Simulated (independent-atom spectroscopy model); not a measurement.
## AgBiSe₂: photoelectron survey

Material: AgBiSe₂, density 7.956 g/cm³ (from a cell in the Crystallography Open Database). Peak areas are calculated for a homogeneous solid (computed cross sections, dipole angular factors, TPP-2M paths, tabulated binding energies of the elements, no chemical shifts). The TPP-2M gap parameter is set to 0, which shortens the paths if the solid is an insulator. Listed are full shells bound by more than 14 eV, with kinetic energy above 150 eV and area above 1 % of the strongest (a doublet is listed only if both partners pass the cuts on binding and kinetic energy, and then whole if its stronger partner passes 1 %); Auger lines and the 2s levels of N, O and F are left out, and shallow levels are bands in real solids.

Input settings:

```yaml
task: "xps"
elements: ["Ag", "Bi", "Se"]
counts: [1, 1, 2]
density: 7.956   # g/cm^3
photon_energy: 1253.6   # eV
source_analyser_angle: 54.7   # deg
valence_electrons: 28
tpp_gap_parameter: 0.0   # eV
```

Conditions: photon energy 1253.6 eV, 54.7° between source and analyser.

Peaks as binding energy (eV) (assignment, relative intensity): 23.8 (Bi 5d5/2, 11.4), 26.9 (Bi 5d3/2, 7.9), 54.6 (Se 3d5/2, 22.5), 55.5 (Se 3d3/2, 15.4), 58.3 (Ag 4p3/2, 9.0), 63.7 (Ag 4p1/2, 4.5), 92.6 (Bi 5p3/2, 8.6), 97.0 (Ag 4s, 4.0), 119.0 (Bi 5p1/2, 3.1), 157.0 (Bi 4f7/2, 100.0), 159.3 (Bi 5s, 3.2), 160.7 (Se 3p3/2, 38.6), 162.3 (Bi 4f5/2, 77.9), 166.5 (Se 3p1/2, 19.8), 229.6 (Se 3s, 16.5), 368.3 (Ag 3d5/2, 65.0), 374.0 (Ag 3d3/2, 44.5), 440.1 (Bi 4d5/2, 62.3), 464.0 (Bi 4d3/2, 40.7), 573.0 (Ag 3p3/2, 34.5), 603.8 (Ag 3p1/2, 16.3), 678.8 (Bi 4p3/2, 23.0), 719.0 (Ag 3s, 10.4), 805.2 (Bi 4p1/2, 5.6), 939.0 (Bi 4s, 4.6).
